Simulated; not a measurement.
# MoS2: a vibration from a frozen displacement

These are results of an electronic-structure code, DFT PBE+D3(BJ), scalar-relativistic, plane waves, PAW, not measurements. Settings: plane waves to 420 eV, k-mesh 12×12×12 (Γ-centred), Gaussian smearing 0.05 eV. No spin polarisation. Energies are free energies at this smearing, counted from the undisturbed cell; pressure is positive in compression.

Reference structure (relaxed at this level):

```
CELL_PARAMETERS angstrom
1.57647 0.91018 5.99653
-1.57647 0.91018 5.99653
0.00000 -1.82036 5.99653
ATOMIC_POSITIONS crystal
Mo 0.00002 0.00002 0.00002
S 0.75356 0.75356 0.75356
S 0.57972 0.57972 0.57972
```

Every Mo atom is moved by x along the Cartesian unit vector (0.000, -0.759, 0.651); the cell and all other atoms stay fixed. The cell's volume is 51.63 Å³; the moved atoms weigh 95.950 u together and the others 64.120 u.

| x (Å) | ΔE (meV/cell) | total force on the moved atoms along the move (eV/Å) | pressure (GPa) |
| --- | --- | --- | --- |
| -0.3000 | 1087.58 | 7.1314 | 6.7271 |
| -0.2250 | 615.75 | 5.4312 | 3.8479 |
| -0.1500 | 274.84 | 3.6512 | 1.7400 |
| -0.0750 | 68.94 | 1.8354 | 0.4502 |
| 0.0000 | 0.00 | 0.0001 | 0.0120 |
| 0.0750 | 69.51 | -1.8591 | 0.4573 |
| 0.1500 | 280.02 | -3.7653 | 1.8256 |
| 0.2250 | 636.53 | -5.7614 | 4.1686 |
| 0.2625 | 872.15 | -6.8125 | 5.7264 |
| 0.3000 | 1148.08 | -7.9125 | 7.5547 |

Task: What frequency belongs to this motion?

Result: The force constant is k = −dF/dx = 24.630 eV/Å², from the parabola through x = -0.0750, 0 and 0.0750. In every cell the moved atoms swing against the rest, so the mass is μ = m₁m₂/(m₁ + m₂) = 38.435 u, and ν̃ = 521.5 cm⁻¹ × √(|k|/μ) = 417 cm⁻¹. The pattern needn't be a normal mode: ν̃² is then a weighted mean of the squared nonzero frequencies at the zone centre of this cell, taken without macroscopic field, so it lies between the lowest and the highest of them.

Task: How far does the harmonic law reach?

Result: At x = -0.300 Å, kx²/2 = 1108.36 meV against the computed 1087.58 meV (-1.9 %): the well is still close to harmonic there.

Cost: 10 runs of about 2.8 core-minutes in all, on Intel Xeon 6975P-C (Granite Rapids) (shared hosts).